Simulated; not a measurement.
Runs of the program on LaP. It takes space group Fm-3m (No. 225, cubic). The conventional cell has a = 6.025 Å, b = 6.025 Å, c = 6.025 Å, α = 90.00°, β = 90.00°, γ = 90.00°. La (site symmetry m-3m) is surrounded by 6 P at 3.01 Å. Around P (site symmetry m-3m) lie 6 La at 3.01 Å.

```tsv
task	level	cutoff (eV)	pressure (GPa)	V0 of scaled cells (Å³/atom)	B0 (GPa)
equation of state	PBEsol	-	-	(a)	77
equation of state	r2SCAN	-	-	27.99	76
band structure	PBEsol	152	-1.7	-	-
equation of state	LDA	-	-	(b)	81
band structure	LDA	151	(c)	-	-
```

Alike in all rows: potentials or basis all-electron LAPW, scalar-relativistic; no spin polarisation; cell as given; k mesh 8 × 8 × 8; smearing fermi-dirac 0.05 eV; basis error allowed 0.001 eV/atom.

Q: Fill in the values left out.

A: (a) 26.72; (b) 26.19; (c) -3.2.

Not every run made on this cell is shown here.

Run times: 5 timed runs behind this (inputs of 2 atoms) needed 4.5 to 25 s of wall time each (median 18 s), on 2 threads of AMD EPYC 7R43 (Zen 3) or Intel Xeon Platinum 8488C (Sapphire Rapids). The hosts were shared with other jobs. The program was a development build.
